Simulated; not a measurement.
**Moment against volume in EuSe (Pm-3m)**

The reference geometry is a structure from the Materials Project; nothing is relaxed.

Common settings: PBEsol, 9×9×9 k mesh, Fermi–Dirac smearing of 0.08 eV. PAW means the program on its default frozen-core files; LAPW is all-electron LAPW. Site moments are integrated in spheres about the atoms, whose radii differ between the methods.

Input of the first run:

```yaml
crystal:
  lattice:
    - [3.776022, 0.0, 0.0]
    - [0.0, 3.776022, 0.0]
    - [0.0, 0.0, 3.776022]
  atoms:
    - { symbol: Eu, position: [0.0, 0.0, 0.0], spin: 7.0 }
    - { symbol: Se, position: [0.5, 0.5, 0.5] }
magnetization:
  spin_polarized: true
kpoints:
  mp_grid: { grid: [9, 9, 9] }
scf:
  occupations: { method: fermi_dirac, width: 0.08 }
hamiltonian:
  xc: pbesol
  pseudopotentials: { kind: paw }
output:
  forces: true
  stress: true
  eigenvalues: true
  populations: true
  write_density: true
  write_potential: true
  elf: true
  volumetric_format: npy
```

Command: `dft run input.yaml --threads 1 --pin off --max-ram 3072MiB --backend cpu --events-out ev --progress --plain --runs-dir out`

The input for «volume scaled by 0.92» by LAPW differs from it in these lines, output keys apart:

```diff
-    - [3.776022, 0.0, 0.0]
-    - [0.0, 3.776022, 0.0]
-    - [0.0, 0.0, 3.776022]
+    - [3.6725168048, 0.0, 0.0]
+    - [0.0, 3.6725168048, 0.0]
+    - [0.0, 0.0, 3.6725168048]
-  pseudopotentials: { kind: paw }
+  pseudopotentials: { kind: all_electron, lapw: { basis_error: 0.0005 } }
```

The cell shown is scaled evenly to other volumes, and every spin-polarised run starts from the same moments.

The search for lower states is left at its default.

| V/V₀ | Å³/atom | M PAW (μB/cell) | M LAPW (μB/cell) | largest site moment, PAW (μB) | P PAW (GPa) | P LAPW (GPa) | F − F(unpolarised), PAW (meV/atom) |
| --- | --- | --- | --- | --- | --- | --- | --- |
| 0.66 | 17.77 | 6.92 | – | 6.64 | 33.8 | – | ? |
| 0.74 | 19.92 | 6.95 | 6.95 | 6.72 | 16.6 | 16.8 | -3244 |
| 0.8 | 21.54 | 6.97 | – | 6.76 | ? | – | -3324 |
| 0.86 | 23.15 | 6.99 | 6.99 | 6.80 | 2.9 | 3.0 | -3389 |
| 0.92 | 24.77 | 7.00 | 7.00 | 6.83 | -1.1 | -1.0 | -3443 |
| 0.96 | 25.84 | 7.00 | 7.00 | 6.85 | -3.0 | -2.9 | -3473 |
| 1 | 26.92 | 7.00 | 7.00 | 6.87 | -4.5 | -4.5 | -3501 |
| 1.04 | 28.00 | 7.00 | 7.00 | 6.88 | -5.8 | -5.7 | -3525 |
| 1.1 | 29.61 | 7.00 | – | 6.90 | -7.1 | – | ? |
| 1.25 | 33.65 | 7.00 | – | 6.94 | -8.8 | – | -3615 |

Problem. Fill in "P PAW (GPa)" for the row "0.8".

Solution. 8.5.

Problem. Give the missing entry: row "0.66", column "F − F(unpolarised), PAW (meV/atom)".

Solution. -3106.

Problem. Give the missing entry: row "1.1", column "F − F(unpolarised), PAW (meV/atom)".

Solution. -3556.

The moments survive down to the smallest volume, V/V₀ = 0.66 at 34 GPa, where the largest is 6.64 μB.

Problem. How fast does the largest site moment change with volume about V₀?

Solution. d ln m/d ln V ≈ ln(6.880/6.850)/ln(1.04/0.96) = 0.06. A value this small marks a localised or saturated moment.

Problem. Fit a third-order Birch–Murnaghan equation to the PAW pressures of the magnetic runs between 0.85 and 1.11 V₀. What are the zero-pressure volume and bulk modulus?

Solution. V = 24.27 Å³/atom (0.902 V₀), B = 55 GPa, B′ = 4.4, with a worst miss of 0.01 GPa. Cell shape and inner coordinates are held, so these aren't the relaxed crystal's values unless symmetry fixes them.

The PAW files were made with PBE; the program remakes their cores once for the run's functional and then keeps them frozen. Without U a semilocal functional puts the f levels too near the Fermi level, which can change moments and the order of magnetic states; site and cell moments are spin moments.  Spin–orbit coupling is left out although heavy atoms are present. With open f shells a run can end in a state that isn't the lowest. None of this fixes the real material's magnetic order: only patterns that fit the cell were computed, at zero temperature, with a functional that can overstate moments.

Cost: 26 timed runs behind this (inputs of 2 atoms) took 1.3 to 33 s of wall time each (median 5.5 s), on one thread of Intel Xeon Platinum 8488C (Sapphire Rapids). The hosts were shared, so the times are rough. The program was a development build.
